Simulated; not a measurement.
The system is LiBr.

```xyz
2
Lattice="0.0000 2.7506 2.7506 2.7506 0.0000 2.7506 2.7506 2.7506 0.0000" Properties=species:S:1:pos:R:3 pbc="T T T"
Br    2.7506    2.7506    2.7506
Li    0.0000    0.0000    0.0000
```

| Item | Value |
| --- | --- |
| Program | unnamed code |
| Task | relaxation of cell and atoms |
| Functional | revPBE |
| Potentials or basis | SPMS NC |
| Cutoff | 707 eV (not typed: the program's choice for these potentials) |
| k mesh | 8 × 8 × 8 |
| Occupations | fermi-dirac, width 0.1 eV |
| Spin | no spin polarisation |

At the start: volume 20.81 Å³/atom.

Problem. How do energy, volume and symmetry change on relaxing?

Solution. It ends after 5 steps and the volume is 22.02 Å³/atom (+5.8 %); space group Fm-3m (No. 225, to 0.05 Å).

The path:
| step | energy change (eV) | largest force (eV/Å) | volume (Å³) |
| --- | --- | --- | --- |
| 1 | 0.0000 | 0.0000 | 41.62 |
| 2 | -0.0085 | 0.0000 | 43.92 |
| 3 | -0.0103 | 0.0000 | 43.92 |
| 4 | -0.0103 | 0.0000 | 44.05 |
| 5 | -0.0104 | 0.0000 | 44.05 |

Final structure:
```xyz
2
Lattice="0.0000 2.8030 2.8030 2.8030 0.0000 2.8030 2.8030 2.8030 0.0000" Properties=species:S:1:pos:R:3 pbc="T T T"
Br    2.8030    2.8030    2.8030
Li    0.0000    0.0000    0.0000
```

Caveat: the potentials were made for another functional, which shifts forces and pressure; the plane-wave basis is chosen anew once the cell has moved, so the energies of steps on either side of that aren't comparable.

Time and hardware: the revPBE cell relaxation behind this (2 atoms in its input) took 7.4 s of wall time on one thread of Arm Neoverse V2. Command: `dft run input.yaml --threads 1 --pin off --max-ram 2560MiB --backend cpu --events-out ev --progress --plain --runs-dir out`. The host was shared, and the program was a development build.
